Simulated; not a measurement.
# NiH: do energies and stresses tell the same story?

Computed with DFT r2SCAN, scalar-relativistic, plane waves, PAW.

Cutoff 500 eV; k points 20×20×20 on the computed 2-atom cell (Γ-centred); Gaussian smearing, width 0.10 eV; no spin polarisation.

Relaxed cell: Fm-3m, a = 3.679 Å, b = 3.679 Å, c = 3.679 Å, α = 90.00°, β = 90.00°, γ = 90.00°, 2 atoms in the primitive cell. Whether it is the stable form of this composition wasn't checked.

Energies at zero smearing and pressures from the stress tensor, at volumes with shape and atoms relaxed:
```
V (Å³/atom) E − E(first) (meV/atom) P (GPa)
      5.852                     0.00    15.50
      6.039                   -13.00     7.11
      6.226                   -16.98     0.01
      6.413                   -13.34    -6.00
      6.599                    -3.24   -11.08
```

Check P = −dE/dV between neighbouring volumes, and get the bulk modulus from the pressures alone.

With 1 eV/Å³ = 160.2 GPa:
```json
{"middle V (Å³/atom)": "5.946", "−ΔE/ΔV (GPa)": "11.149", "mean P (GPa)": "11.306"}
{"middle V (Å³/atom)": "6.133", "−ΔE/ΔV (GPa)": "3.417", "mean P (GPa)": "3.560"}
{"middle V (Å³/atom)": "6.319", "−ΔE/ΔV (GPa)": "-3.123", "mean P (GPa)": "-2.997"}
{"middle V (Å³/atom)": "6.506", "−ΔE/ΔV (GPa)": "-8.662", "mean P (GPa)": "-8.543"}
```

The two differ by 0.16 GPa at most. The mean of two end pressures misses the average over a step by about ΔV² P″/12, up to 0.12 GPa here; with that taken off 0.05 GPa remains. The stress is the derivative of the free energy, not of the energy at zero smearing, and with free energies 0.00 GPa remains. Around V = 6.226 Å³/atom, the two neighbours give B = −V ΔP/ΔV = 6.226 × 13.11 / 0.374 = 218.5 GPa, against B0 = 217.7 GPa from the Birch–Murnaghan fit of the energies.

A ferromagnetic start lost its moments in a first run, so spin was left out; other magnetic orders weren't tried.

Cost: 6 runs of about 1.5 core-minutes in all, on Arm Neoverse V1 (shared hosts).